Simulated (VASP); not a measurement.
Set up this calculation in VASP 6.6.1, as the native input.

| Property | Result |
| --- | --- |
| Task | density of states |
| Functional | PBE |
| Potentials or basis | VASP PAW PBE potentials, release 64 (Ta_pv, P) |
| Cutoff | 520 eV |
| k mesh | 16 × 16 × 16 |
| Occupations | methfessel-paxton, width 0.1 eV |
| Spin | no spin polarisation |
| k mesh for the DOS | 24 × 24 × 24 |
| Occupations for the DOS | tetrahedron |
| Further INCAR settings | ALGO = Normal; EDIFF = 1e-07; NBANDS = 24 |

TaP:

```
CELL_PARAMETERS angstrom
-1.65585 1.65585 5.63901
1.65585 -1.65585 5.63901
1.65585 1.65585 -5.63901
ATOMIC_POSITIONS crystal
Ta 0.74934 0.24934 0.50000
Ta 0.99934 0.99934 0.00000
P 0.16666 0.66666 0.50000
P 0.41666 0.41666 0.00000
```

The cell is a database's computed one.

These files were run (other wordings do the same):

POSCAR

```
TaP                                     
1.0
   -1.6558481560      1.6558481560      5.6390149978
    1.6558481560     -1.6558481560      5.6390149978
    1.6558481560      1.6558481560     -5.6390149978
  Ta              P             
     2     2
Direct
     0.7493394398619836    0.2493394398619836    0.5000000000000000
     0.9993394398619836    0.9993394398619836    0.0000000000000000
     0.1666625501380145    0.6666625501380145    0.5000000000000000
     0.4166625501380145    0.4166625501380145    0.0000000000000000
```

INCAR.step1

```
SYSTEM = TaP
  PREC = Accurate
  ENCUT = 520
  EDIFF = 1E-7
  ISMEAR = 1
  SIGMA = 0.1
  LREAL = .FALSE.
  LASPH = .TRUE.
  NELM = 80
  ALGO = Normal
  ISIF = 2
  LWAVE = .FALSE.
  LCHARG = .TRUE.
  LMAXMIX = 4
  GGA = PE
  NBANDS = 24
  KPAR = 2
```

KPOINTS.step1

```
regular mesh
0
G
  16 16 16
  0 0 0
```

INCAR.step2

```
SYSTEM = TaP
  PREC = Accurate
  ENCUT = 520
  EDIFF = 1E-7
  ISMEAR = -5
  SIGMA = 0.1
  LREAL = .FALSE.
  LASPH = .TRUE.
  NELM = 80
  ALGO = Normal
  ISIF = 2
  LWAVE = .FALSE.
  LCHARG = .FALSE.
  LMAXMIX = 4
  GGA = PE
  LORBIT = 11
  NBANDS = 24
  KPAR = 2
  NEDOS = 1001
  ICHARG = 11
```

KPOINTS.step2

```
regular mesh
0
G
  24 24 24
  0 0 0
```

Potentials or basis: VASP PAW PBE potentials, release 64 (Ta_pv, P).

Run with:

```sh
$ cat potpaw_PBE.64/Ta_pv/POTCAR potpaw_PBE.64/P/POTCAR > POTCAR
$ cp INCAR.step1 INCAR
$ cp KPOINTS.step1 KPOINTS
$ mpirun -np 2 vasp_std > vasp.out
$ cp INCAR.step2 INCAR
$ cp KPOINTS.step2 KPOINTS
$ mpirun -np 2 vasp_std > vasp.out
```

Results of the run:

- Valence electrons inside the program's atomic spheres: Ta 8.93; P 2.59

It took 44 min on 2 MPI ranks on Intel(R) Xeon(R) Platinum 8175M CPU @ 2.50GHz (Skylake/Cascade Lake) (shared host), peak memory 1.4 GiB a rank.
